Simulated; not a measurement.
Runs of the program on LaSi3Ir. It takes space group I4mm (No. 107, tetragonal). The conventional cell has a = 4.278 Å, b = 4.278 Å, c = 9.830 Å, α = 90.00°, β = 90.00°, γ = 90.00°. Around Ir (site symmetry 4mm) lie 5 Si at 2.38 to 2.40 Å. Around La (site symmetry 4mm) lie 12 Si at 3.15 to 3.34 Å and 5 Ir at 3.39 Å. Si (site symmetry 4mm) is surrounded by 1 Ir at 2.40 Å and 4 Si at 2.60 Å. Si (site symmetry 2mm) is surrounded by 2 Ir at 2.38 Å and 2 Si at 2.60 Å.

| level | gap on the mesh (eV) | pressure (GPa) | relaxed volume (Å³/atom) |
| --- | --- | --- | --- |
| RPBE+D4 | none | 0.0 | (b) |
| RPBE+D3(BJ) | - | 0.0 | (a) |
| revPBE+D4 | - | 0.0 | 17.51 |
| BLYP+D3(BJ) | - | 0.0 | 17.77 |
| BLYP+D4 | none | 0.0 | 18.03 |
| revPBE+D3(BJ) | - | 0.0 | 17.35 |

Alike in all rows: task relaxation of cell and atoms; potentials or basis built-in PAW; no spin polarisation; cell relaxed; k mesh 9 × 9 × 9; cutoff (eV) 420; smearing fermi-dirac 0.05 eV.

Task: Fill in the values left out.

Result: (a) 15.01; (b) 17.46.

Caveats: the plane-wave basis is chosen anew once the cell has moved, so the energies of steps on either side of that aren't comparable; the PAW data sets come from PBE, with cores solved anew for the run's functional, which leaves a small shift of forces and pressure; pairwise dispersion overbinds metals, which lowers pressure and volume (some runs); the volume moved by over 15 % (some runs); the volume moved by -17 % from the deposited cell, more than functionals usually miss (some runs).

A k mesh can miss the band edges, and the runs leave out spin-orbit coupling on Ir, La.

A gap of «none» marks a metal or a gap under the smearing width.

Runs at the PBE level aren't shown here.

Wall time of the runs with 5 atoms in the input: BLYP+D3(BJ) cell relaxation, 25 s; revPBE+D4 cell relaxation, 25 s; BLYP+D4 cell relaxation, 25 s; revPBE+D3(BJ) cell relaxation, 29 s; RPBE+D3(BJ) cell relaxation, 44 s; RPBE+D4 cell relaxation, 46 s. They ran on 2 threads of Intel Xeon 6975P-C (Granite Rapids). Launch command: `dft run input.yaml --threads 2 --pin off --max-ram 5632MiB --backend cpu --events-out ev --progress --plain --runs-dir out`. Each time covers all that its run computed. The hosts were shared with other jobs. The program was a development build.
